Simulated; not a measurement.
Crystal: SrCo2P2.

```
CELL_PARAMETERS angstrom
-1.89700 1.89700 5.80500
1.89700 -1.89700 5.80500
1.89700 1.89700 -5.80500
ATOMIC_POSITIONS crystal
Sr 0.00000 0.00000 0.00000
Co 0.25000 0.75000 0.50000
Co 0.75000 0.25000 0.50000
P 0.64750 0.64750 0.00000
P 0.35250 0.35250 0.00000
```

Base run:

```yaml
Program: an electronic-structure code
Functional: r2SCAN
Potentials_or_basis: built-in PAW
Cutoff: 500 eV
Density_cutoff: 2000 eV
k_mesh: 7 × 7 × 7
Occupations: fermi-dirac, width 0.05 eV
Spin: non-collinear spin, ferromagnetic start, spin-orbit coupling
Starting_moments: "[[0.0, 0.0, 0.0], [2.0, 0.0, 0.0], [2.0, 0.0, 0.0], [0.0, 0.0, 0.0], [0.0, 0.0, 0.0]] μB"
```

Its results: band gap on the k mesh none (metal or under the smearing width); pressure -4.2 GPa; net moment 1.05 μB per cell; largest force 1.159 eV/Å.

Problem. The run is repeated on the same cell with these changes: functional from r2SCAN to PBEsol; cutoff from 500 eV to 420 eV; density cutoff from 2000 eV to 1680 eV. What comes out?

Solution. Band gap on the k mesh none (metal or under the smearing width); pressure -7.0 GPa; net moment 0.66 μB per cell; largest force 0.806 eV/Å.

Caveats: the PAW data sets come from PBE, with cores solved anew for the run's functional, which leaves a small shift of forces and pressure; the magnetic or orbital state may not be the lowest (some runs); forces of over 1 eV/Å show positions far from the minimum, so gaps and moduli don't describe the material at rest (some runs).

Not every run made on this cell is shown here.

Wall time of the runs with 5 atoms in the input: PBEsol band structure with spin-orbit coupling, 68 s; r2SCAN band structure with spin-orbit coupling, 3.2 min. They ran on 2 threads of AMD EPYC 9R45 (Zen 5). Launch command: `dft run input.yaml --threads 2 --pin off --max-ram 5632MiB --backend cpu --events-out ev --progress --plain --runs-dir out`. Each time covers all that its run computed. The hosts were shared with other jobs. The program was a development build.
